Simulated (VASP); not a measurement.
Write the native input for VASP 6.6.1 that does the following.

```yaml
Task: band structure
Functional: rSCAN
Potentials_or_basis: VASP PAW PBE potentials, release 64 (Tl_d, Cl)
Cutoff: 520 eV
k_mesh: 7 × 7 × 7
Occupations: fermi-dirac, width 0.05 eV
Spin: no spin polarisation
Further_INCAR_settings: ALGO = Normal; EDIFF = 1e-06; NBANDS = 17
```

The structure of TlCl lies in POSCAR:

```
TlCl
1.0
    3.8340000000      0.0000000000      0.0000000000
    0.0000000000      3.8340000000      0.0000000000
    0.0000000000      0.0000000000      3.8340000000
Tl Cl
1 1
Direct
    0.0000000000      0.0000000000      0.0000000000
    0.5000000000      0.5000000000      0.5000000000
```

The input as run:

INCAR

```
PREC     = Accurate       # precision mode
ENCUT    = 520            # plane-wave cutoff, eV
EDIFF    = 1E-6           # SCF threshold, eV
ISMEAR   = -1             # smearing method
SIGMA    = 0.05           # smearing width, eV
LREAL    = False          # projectors in reciprocal space
LASPH    = True           # aspherical terms in the spheres
NELM     = 80             # most SCF steps
ALGO     = Normal         # electronic algorithm
ISIF     = 2              # what is computed and relaxed
LWAVE    = False          # write WAVECAR
LCHARG   = False          # write CHGCAR
METAGGA  = RSCAN          # meta-GGA
LMIXTAU  = True         
NBANDS   = 17             # bands
```

KPOINTS

```
Automatic mesh
0
Gamma
  7 7 7
```

KPOINTS_OPT

```
path GXMGRX,MR
10
line-mode
reciprocal
 0.0000000000  0.0000000000  0.0000000000  G
 0.0000000000  0.5000000000  0.0000000000  X

 0.0000000000  0.5000000000  0.0000000000  X
 0.5000000000  0.5000000000  0.0000000000  M

 0.5000000000  0.5000000000  0.0000000000  M
 0.0000000000  0.0000000000  0.0000000000  G

 0.0000000000  0.0000000000  0.0000000000  G
 0.5000000000  0.5000000000  0.5000000000  R

 0.5000000000  0.5000000000  0.5000000000  R
 0.0000000000  0.5000000000  0.0000000000  X

 0.5000000000  0.5000000000  0.0000000000  M
 0.5000000000  0.5000000000  0.5000000000  R
```

Potentials or basis: VASP PAW PBE potentials, release 64 (Tl_d, Cl).

Run with:

```console
$ cat potpaw_PBE.64/Tl_d/POTCAR potpaw_PBE.64/Cl/POTCAR > POTCAR
$ mpirun -np 1 vasp_std > vasp.out
```

It gave:

```
Pressure                : -0.1 GPa
Band gap along the path : 2.48 eV, direct
```

Caveat: the PAW data sets were made with another functional, which shifts forces and pressure a little; spin-orbit coupling is left out, which moves the levels of the heavy elements.

It took 110 s on 1 thread of Intel(R) Xeon(R) Platinum 8559C (Emerald Rapids), on a shared host, peak memory 0.18 GiB.
